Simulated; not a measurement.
# BaSi2: energy and pressure over a range of volumes

The task here is to estimate one member of a computed series from the others.

Computed with an electronic-structure code (DFT LDA, scalar-relativistic, unless a step's input says otherwise).

## The structure to begin with

The structure is trigonal, space group P-3m1 (No. 164). Conventional cell: a = 4.047 Å, b = 4.047 Å, c = 5.330 Å, α = 90.00°, β = 90.00°, γ = 120.00°. Ba (site symmetry -3m) is surrounded by 6 Si at 3.28 Å. Si (site symmetry 3m) has 3 Si at 2.45 Å and 3 Ba at 3.28 Å in its first shell of neighbours.

As a file:

```
Ba Si
1.0
     4.04700    0.00000    0.00000
    -2.02350    3.50480    0.00000
     0.00000    0.00000    5.33000
Ba Si
1 2
Direct
  0.00000 0.00000 0.00000
  0.33333 0.66667 0.43200
  0.66667 0.33333 0.56800
```

The structure is an experimental refinement, used without relaxation.

Atoms are numbered in the order of the input: Ba1, Si2, Si3.

Set-up of the first run:

Contents of input.yaml:

```yaml
crystal:
  lattice:
    - [3.9643829421, 0.0, 0.0]
    - [-1.982191471, 3.4332563382, 0.0]
    - [0.0, 0.0, 5.2211939594]
  atoms:
    - { symbol: Ba, position: [0.0, 0.0, 0.0] }
    - { symbol: Si, position: [0.3333333333, 0.6666666667, 0.432] }
    - { symbol: Si, position: [0.6666666667, 0.3333333333, 0.568] }
kpoints:
  mp_grid: { grid: [12, 12, 8] }
  band_path:
    path:
      - [0.0, 0.0, 0.0]
      - [0.5, 0.0, 0.0]
      - [0.3333333333, 0.3333333333, 0.0]
      - [0.0, 0.0, 0.0]
      - [0.0, 0.0, 0.5]
      - [0.5, 0.0, 0.5]
      - [0.3333333333, 0.3333333333, 0.5]
      - [0.0, 0.0, 0.5]
      - [0.5, 0.0, 0.5]
    npoints: 5
scf:
  occupations: { method: fermi_dirac, width: 0.08 }
hamiltonian:
  xc: lda
  pseudopotentials: { kind: all_electron, lapw: { basis_error: 0.001 } }
output:
  forces: true
  stress: true
  eigenvalues: true
```

The run is started by

```console
> dft run input.yaml --threads 1 --pin off --max-ram 4096MiB --backend cpu --events-out ev --progress --plain --runs-dir out
```

Steps of the session up to this table: Volume × 0.94, LAPW; Volume × 0.94, PAW; Volume × 0.94, crystal datasets; Volume × 0.98, LAPW; Volume × 0.98, PAW; Volume × 0.98, crystal datasets; Volume × 1.01, LAPW; Volume × 1.01, PAW; Volume × 1.01, crystal datasets; Volume × 1.04, LAPW; Volume × 1.04, PAW; Volume × 1.04, crystal datasets.

One table of the session follows, with a row left open; its other results are not shown here.

It belongs to the step «The equation of state». 

| method | volume (Å³/atom) | pressure (GPa) | largest force (eV/Å) |
| --- | --- | --- | --- |
| LAPW | 23.688 | 0.95 | 0.208 |
| LAPW | 24.696 | -1.57 | 0.160 |
| LAPW | 25.200 | -2.63 | 0.135 |
| LAPW | 25.452 | -3.11 | 0.123 |
| LAPW | 26.208 | -4.40 | 0.089 |
| PAW | 23.688 | 0.96 | 0.210 |
| PAW | 24.696 | -1.56 | 0.162 |
| PAW | 25.200 | -2.62 | 0.137 |
| PAW | 25.452 | -3.11 | 0.125 |
| PAW | 26.208 | ? | ? |
| crystal datasets | 23.688 | 0.95 | 0.208 |
| crystal datasets | 24.696 | -1.57 | 0.160 |
| crystal datasets | 25.200 | -2.63 | 0.135 |
| crystal datasets | 25.452 | -3.12 | 0.123 |
| crystal datasets | 26.208 | -4.40 | 0.089 |

Estimate the missing values for PAW, 26.208.

**Answer.** pressure (GPa): -4.39; largest force (eV/Å): 0.092. In the column «pressure (GPa)» it lies between crystal datasets, 26.208 (-4.40) and crystal datasets, 25.452 (-3.12).

Caveats from the session: Shape and positions are held, so a fully relaxed modulus can be lower. Warnings in the runs' records: gradients without spin orbit, crystal datasets made.

Time and hardware: 15 timed runs behind this (inputs of 3 atoms) needed 5.1 to 29 s of wall time each (median 12 s), on one thread of Intel Xeon 6975P-C (Granite Rapids). The hosts were shared, so the times are rough. The program was a development build.
